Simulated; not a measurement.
**ZrO2 with carbon replacing Zr: field gradients at two levels of theory**

Cell: a supercell of ZrO2 (fluorite type, Fm-3m) built from an entry of the Crystallography Open Database (COD), with the ions relaxed around the defect (PBE, within the symmetry of the start).

Space group Fm-3m (No. 225); a = 10.1400 Å.

```csv
site,Wyckoff,site symmetry,x,y,z
C,4a,m-3m,0.0000,0.0000,0.0000
Zr2,24d,m.mm,0.2500,0.2500,0.0000
Zr8,4b,m-3m,0.5000,0.5000,0.5000
O9,32f,.3m,0.1270,0.1270,0.1270
O12,32f,.3m,0.6242,0.3758,0.3758
```

One atom of each set is listed; the run and its k-mesh use a cell of 24 atoms with edges of 7.17, 7.17, 7.17 Å.

First run. Computed with an electronic-structure code: DFT, PBE, plane waves and PAW, scalar-relativistic, 420 eV cutoff, Γ-centred 3×3×3 k-points, Fermi–Dirac smearing 0.01 eV.

| site | V_zz (10²¹ V/m²) | η |
| --- | --- | --- |
| C | 0.00 | – |
| Zr2 | -2.42 | 0.95 |
| O9 | 5.13 | 0.00 |
| O12 | 0.88 | 0.00 |

Second run. The same atoms and settings, except that the functional is r2SCAN and the cutoff is 500 eV.

Q: What does the second run give?

A: 

```csv
site,V_zz,η,change of V_zz
C,0.00,–,0.00
Zr2,-2.34,0.93,+0.08
O9,5.38,0.00,+0.25
O12,0.87,0.00,-0.01
```

The largest change of V_zz is on O9, from 5.13 to 5.38. In per cent, |V_zz| changes by -3 on Zr, +5 on O (all sites that start above 2). Other sites without a gradient aren't listed.

The run isn't spin-polarised, and a state with spin may lie lower. The defect repeats with the cell of 24 atoms, so it feels its images: sites between two images don't show the values beside a lone defect, and zeros or small values of η there can come from the images' arrangement. The relaxation keeps the site symmetry m-3m of the start, so the impurity can't leave its site; a distortion that would localise the partly filled state isn't explored. The symmetry of the start holds C at 2.23 Å from its nearest O, well beyond a usual C–O bond (about 1.4 Å). This is probably a saddle point: let free, the atom would likely move off the site and bind to fewer neighbours, so the values at and beside it aren't those of the real defect. This high-symmetry form of ZrO2 is unstable when cold, to shifts of the oxygen columns, towards the tetragonal form. The symmetry of the cell holds that distortion back, wholly or in part, and it would change the field gradients, the more the larger the distortion. The defect cell has no gap above 0.1 eV on its mesh, so the values can hang on the smearing and the k-mesh. Without spin–orbit coupling (the program notes it for Zr) the gradients can shift by some per cent, and by up to a factor of two, as the program warns.
For the first run: The cell keeps the host's lattice, where the PBE pressure is 5 GPa.

Timing: of two timed runs behind this (inputs of 24 atoms), the shorter took 17 s of wall time and the longer 21 s, on one thread of Intel Xeon 6975P-C (Granite Rapids). Launch command: `dft run input.yaml --threads 1 --pin off --max-ram 3072MiB --backend cpu --events-out ev --progress --plain --runs-dir out`. The machines were shared with other jobs. The program was a development build.
